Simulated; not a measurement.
**A run on MnPt3 that went wrong**

Someone meant to compute MnPt3 with PBE, plane waves and PAW and wrote this input.

```yaml
crystal:
  lattice:
    - [3.897, 0.0, 0.0]
    - [0.0, 3.897, 0.0]
    - [0.0, 0.0, 3.897]
  atoms:
    - { symbol: Mn, position: [0.0, 0.0, 0.0], spin: 4.13 }
    - { symbol: Pt, position: [0.0, 0.5, 0.5], spin: 0.17 }
    - { symbol: Pt, position: [0.5, 0.0, 0.5], spin: 0.17 }
    - { symbol: Pt, position: [0.5, 0.5, 0.0], spin: 0.17 }
basis:
  ecutwfc: 420
kpoints:
  mp_grid: { grid: [12, 12, 12] }
hamiltonian:
  xc: pbe
scf:
  occupations: { method: gaussian, width: 0.1 }
  max_iter: 2
  convergence: { accept_max_iter: true }
  initial_density: { chi_scale: 0, normalization: atom }
output:
  forces: true
  stress: true
  eigenvalues: true
  populations: true
magnetization:
  spin_polarized: true
```

Command:

```bash
dft run input.yaml --threads 1 --pin off --max-ram 2560MiB --backend cpu --events-out ev --progress --plain --runs-dir out
```

The program printed (HF is the Harris–Foulkes energy, dr2 the density residual in eV):

```text
Warning: output.stress: scf.convergence.accept_max_iter lets an SCF close with its threshold on dr2 unmet. What such a close leaves in the stress no threshold then bounds, and a free energy that looks settled does not show it. To mend it, remove scf.convergence.accept_max_iter
Pseudopotential: Mn, paw, valence charge 15, recommended cutoff 420 eV (normal)
Pseudopotential: Pt, paw, valence charge 18, recommended cutoff 420 eV (normal)
Crystal: 4 atoms, lattice volume = 59.182 Å³
Basis set: ecut = 420 eV, 1189 PW (Γ), exchange–correlation on 54×54×54 points (8 copies of the dense FFT grid, shifted against one another)
Bands: 45, of which v1, the nominal top of the filled ones, is band 35 counted from 1 (34 counted from 0)
Symmetry: 48 space group operations
Space group: Pm-3m (ITA 221), of the structure as read, at distance tolerance 3.9e-5 Å
k-points: 84 of 1728
Initial density: superposition of atomic densities
Starting moments: Σ|m| = 4.64 μB on 4 of 4 sites
SCF iter   1: HF=-41469.402487 eV  Δρ=4.40e-2 (↑3.88e-2 ↓4.40e-2) dr2=4.33e0  dr2_m=1.67e-2  M=4.197 μB ∫|m|=4.311 μB
spin=Collinear: Kerker preconditioning applied to the charge; magnetization (m = ρ↑ − ρ↓) channel mixes plain (no charge-response kernel on spin).
SCF iter   2: F=-41455.829393 eV  HF=-41470.861969 eV  Δρ=9.04e-2 (↑4.93e-2 ↓9.04e-2) dr2=1.65e1  dr2_m=2.95e-1  M=4.050 μB ∫|m|=4.136 μB
stopped at the declared iteration budget: scf.max_iter = 2 spent with dr2 = 1.7e1 eV against the standard gate 1.0e-7 eV (scf.convergence.accept_max_iter; the run is reported unconverged — every observable carries the unconverged density's error)
SCF 1 stopped at its iteration budget after 2 iterations (unconverged): F = -41455.829393 eV  dr2 = 1.65e1
SCF stopped at the declared iteration budget after 2 iterations (unconverged)
Magnetization: 4.0496 μB (36.5248 up, 32.4752 down)
Absolute magnetization: 4.1367 μB (∫|ρ↑−ρ↓|, with the PAW one-centre terms)
Per-site moments (μB) at R_I (Å): [(3.2138, 1.1366), (0.2727, 1.1366), (0.2727, 1.1366), (0.2727, 1.1366)]
Free energy (F): -41455.829393 eV
E sigma→0 (E₀):  -41455.820303 eV
Entropy (-TS):   -0.018180 eV (-4.545 meV/atom)
Fermi energy:    22.200171 eV
--- Forces (eV/Å), atoms counted from 1 ---
  atom   1  Mn    -0.00000000     0.00000000     0.00000000
  atom   2  Pt    -0.00000000     0.00000000     0.00000000
  atom   3  Pt    -0.00000000     0.00000000     0.00000000
  atom   4  Pt    -0.00000000    -0.00000000     0.00000000
--- Stress (GPa, compression-positive) ---
       13.197541      -0.000000       0.000000
       -0.000000      13.197541      -0.000000
       -0.000000      -0.000000      13.197541
  P = ⅓ Tr σ = 13.1975 GPa (131.975 kbar)
```

Question: Name the fault and the cure.

Answer: The fault is an unconverged density accepted at the iteration limit. The numbers come from a density that isn't self-consistent. The cure is a higher limit and no acceptance.

The change to the input (which also takes the starting density and starting moments of the reference run):

```diff
 crystal:
   atoms:
-    - { symbol: Pt, position: [0.0, 0.5, 0.5], spin: 0.17 }
-    - { symbol: Pt, position: [0.5, 0.0, 0.5], spin: 0.17 }
-    - { symbol: Pt, position: [0.5, 0.5, 0.0], spin: 0.17 }
+    - { symbol: Pt, position: [0.0, 0.5, 0.5], spin: 0.14 }
+    - { symbol: Pt, position: [0.5, 0.0, 0.5], spin: 0.14 }
+    - { symbol: Pt, position: [0.5, 0.5, 0.0], spin: 0.14 }
 scf:
-  max_iter: 2
-  convergence: { accept_max_iter: true }
-  initial_density: { chi_scale: 0, normalization: atom }
```

Result of the mended run: a pressure of 5.26 GPa, no gap, site moments (μB) Mn +3.76, Pt +0.15 (×3).

The mended run took 40 s on 1 thread of Arm Neoverse V1, on a shared host, peak memory 0.58 GiB.